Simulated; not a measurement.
## InBi under strains and displacements

All numbers below come from an electronic-structure code, DFT PBEsol, scalar-relativistic, plane waves, PAW.

Settings: cutoff 420 eV, Γ-centred mesh 8×8×10 on the computed 4-atom cell, Gaussian smearing of 0.10 eV; no spin polarisation.

Reference cell:

```
CELL_PARAMETERS angstrom
4.97200 0.00000 0.00000
0.00000 4.97200 0.00000
0.00000 0.00000 4.83000
ATOMIC_POSITIONS crystal
In 0.00000 0.00000 0.00000
In 0.50000 0.50000 0.00000
Bi 0.00000 0.50000 0.38550
Bi 0.50000 0.00000 0.61450
```

Each variant moves atoms of this cell by the vectors given, if any (Å), and then applies a symmetric strain (tensor components, Cartesian axes). The reference cell isn't relaxed at this level. Energies are per atom at zero smearing, counted from the lowest variant. Pressure is positive in compression.

1. strain (xx yy zz yz xz xy, %) 2.21 2.21 -0.80 0.00 0.00 0.00; moves: Bi3 (0.000, 0.000, 0.141); Bi4 (0.000, 0.000, -0.141)
2. strain (xx yy zz yz xz xy, %) -0.09 -0.09 8.91 0.00 0.00 0.00; moves: Bi3 (0.000, 0.000, 0.085); Bi4 (0.000, 0.000, -0.085)
3. strain (xx yy zz yz xz xy, %) -0.17 -0.17 -6.17 0.00 0.00 0.00; moves: Bi3 (0.000, 0.000, 0.085); Bi4 (0.000, 0.000, -0.085)
4. strain (xx yy zz yz xz xy, %) -2.93 -2.93 3.07 0.00 0.00 0.00; moves: Bi3 (0.000, 0.000, 0.212); Bi4 (0.000, 0.000, -0.212)

```
variant  ΔE (meV/atom) P (GPa) largest force (eV/Å) gap on mesh (eV) space group
      1           14.3    -2.95                  0.19                 0       P4/nmm
      2              ?        ?                     ?                 ?            ?
      3            5.7     2.08                  0.19                 0       P4/nmm
      4            0.0    -0.21                  0.21                 0       P4/nmm
```

Problem. Give the withheld rows.

Solution.
```csv
variant,ΔE (meV/atom),P (GPa),largest force (eV/Å),gap on mesh (eV),space group
2,38.0,-4.02,0.27,0,P4/nmm
```

Spin-orbit coupling is left out, which matters for the bands of heavy elements.

Run times: 4 timed runs behind this (PBEsol single point; inputs of 4 atoms) took 23 to 30 s of wall time each, on one thread (processor not recorded). Launch command: `dft run input.yaml --threads 1 --pin off --max-ram 1331MiB --backend cpu --events-out ev --progress --plain --runs-dir out`. The program was a development build.
